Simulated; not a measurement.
Runs of the program on GaAs. The structure is orthorhombic, space group Pmm2 (No. 25). The conventional cell has a = 2.675 Å, b = 5.269 Å, c = 2.822 Å, α = 90.00°, β = 90.00°, γ = 90.00°. Around As (site symmetry mm2) lie 4 As at 2.68 to 2.82 Å and 2 Ga at 2.82 Å. Around Ga (site symmetry mm2) lie 4 Ga at 2.68 to 2.82 Å and 2 As at 2.82 Å. Measurements of this composition are mostly on another form, of space group No. 216.

```tsv
task	level	cell	cutoff (eV)	smearing	gap on the mesh (eV)	pressure (GPa)	largest force (eV/Å)
single point	PBE	as given	259	gaussian 0.02 eV	none	0.0	0.06
single point	PBE	as given	259	gaussian 0.1 eV	none	0.0	0.06
single point	LDA	as given	259	gaussian 0.1 eV	none	-5.2	(a)
relaxation of cell and atoms	BLYP	relaxed	-	gaussian 0.01 eV	-	0.0	-
```

Alike in all rows: potentials or basis all-electron LAPW, scalar-relativistic; no spin polarisation; k mesh 10 × 5 × 9; basis error allowed 0.001 eV/atom.

Problem. Fill in the values left out.

Solution. (a) 0.10.

A k mesh can miss the band edges, and the runs leave out spin-orbit coupling on As, Ga.

A gap of «none» marks a metal or a gap under the smearing width.

Wall time of the runs with 2 atoms in the input: PBE single point (2 runs), 42 to 46 s each; LDA single point, 49 s; BLYP cell relaxation, 6 min. They ran on one thread of Intel Xeon at 2.7 GHz. Each time covers all that its run computed. The hosts were shared, and the program was a development build.
